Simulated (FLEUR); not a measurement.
The system is CrB.

```
Cr B
1.0
     1.48450   -3.92900    0.00000
     1.48450    3.92900    0.00000
     0.00000    0.00000    2.93200
Cr B
2 2
Direct
  0.14450 0.85550 0.25000
  0.85550 0.14450 0.75000
  0.43500 0.56500 0.25000
  0.56500 0.43500 0.75000
```

Base run:

| Quantity | Value |
| --- | --- |
| Program | FLEUR MaX-R8.1 (later development tree) |
| Functional | PBEsol |
| Potentials or basis | all-electron |
| Basis | FLAPW |
| Kmax | 4.65 1/bohr |
| k mesh | 8 × 8 × 7 |
| Occupations | fermi-dirac, width 0.05 eV |
| Spin | collinear spin, ferromagnetic start |
| Starting moments | [3.001, 3.001, 0.0, 0.0] μB |
| Hubbard terms | Cr d U = 6 eV |

Its results: band gap on the k mesh none (metal or under the smearing width); net moment 4.55 μB per cell; site moments Cr +2.50; B -0.19 μB.

The run is repeated on the same cell with these changes: hubbard terms from Cr d U = 6 eV to Cr d U = 3 eV. What comes out?

Band gap on the k mesh none (metal or under the smearing width); net moment 2.03 μB per cell; site moments Cr +1.11; B -0.07 μB.

Caveats: the U is typed as a test and isn't derived for this compound.

Of two timed runs behind this (PBEsol+U single point; inputs of 4 atoms), the shorter took 10 min of wall time and the longer 18 min, on one thread of Intel Xeon Platinum 8259CL (Skylake/Cascade Lake). Launch command: `inpgen -f crystal.txt -profile fastHighL; fleur_MPI`. The hosts were shared, so the times are rough.
